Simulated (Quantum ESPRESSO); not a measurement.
Here is a Quantum ESPRESSO 7.5 calculation.

The input scf.in:

```
&CONTROL
  calculation = 'scf'
  prefix = 'pwscf'
  outdir = './tmp'
  pseudo_dir = './pseudo'
/
&SYSTEM
  ibrav = 0
  nat = 2
  ntyp = 2
  ecutwfc = 44
  nbnd = 9
  occupations = 'smearing'
  smearing = 'fd'
  degauss = 0.00367493
  force_symmorphic = .true.
/
&ELECTRONS
  conv_thr = 4d-10
  electron_maxstep = 120
  mixing_beta = 0.5
/
ATOMIC_SPECIES
P     30.9738 P.upf
Al    26.9815 Al.upf
CELL_PARAMETERS angstrom
   0.0000000000    2.7255000000    2.7255000000
   2.7255000000    0.0000000000    2.7255000000
   2.7255000000    2.7255000000    0.0000000000
ATOMIC_POSITIONS crystal
P      0.7500000000    0.7500000000    0.7500000000
Al     0.0000000000    0.0000000000    0.0000000000
K_POINTS automatic
12 12 12 0 0 0
```

Contents of nscf.in:

```
&CONTROL
  calculation = 'nscf'
  prefix = 'pwscf'
  outdir = './tmp'
  pseudo_dir = './pseudo'
/
&SYSTEM
  ibrav = 0
  nat = 2
  ntyp = 2
  ecutwfc = 44
  nbnd = 34
  occupations = 'fixed'
  force_symmorphic = .true.
/
&ELECTRONS
  conv_thr = 1d-08
  diago_full_acc = .true.
  diago_thr_init = 1d-06
/
ATOMIC_SPECIES
P     30.9738 P.upf
Al    26.9815 Al.upf
CELL_PARAMETERS angstrom
   0.0000000000    2.7255000000    2.7255000000
   2.7255000000    0.0000000000    2.7255000000
   2.7255000000    2.7255000000    0.0000000000
ATOMIC_POSITIONS crystal
P      0.7500000000    0.7500000000    0.7500000000
Al     0.0000000000    0.0000000000    0.0000000000
K_POINTS automatic
12 12 12 0 0 0
```

Potentials or basis: PseudoDojo 0.4.1 SR PBE standard.

Launch:

```sh
$ OMP_NUM_THREADS=1 pw.x -in scf.in > scf.out
$ OMP_NUM_THREADS=1 pw.x -in nscf.in > nscf.out
```

Problem. What does it give for the band gap on the k mesh, mean-field level?

Solution. 1.57 eV, indirect (least direct gap 3.33 eV).

**Experimental background.**

A printed reference work, data compilation reports, for a bulk crystal of AlP at 4.2 K: band gap 2.505 eV (indirect).

Against the measured gap of AlP, 2.505 eV (indirect; 4.2 K; a printed reference work, data compilation), the calculated 1.57 eV is off by -0.94 eV. The value is that of PBE on a finite k mesh, which can miss the band edges, without temperature or zero-point motion. Semilocal functionals fall short of measured gaps as a rule.

Run time: the PBE single point behind this (2 atoms in its input) took 28 s of wall time on one thread of Arm Neoverse V2. The host was shared with other jobs.
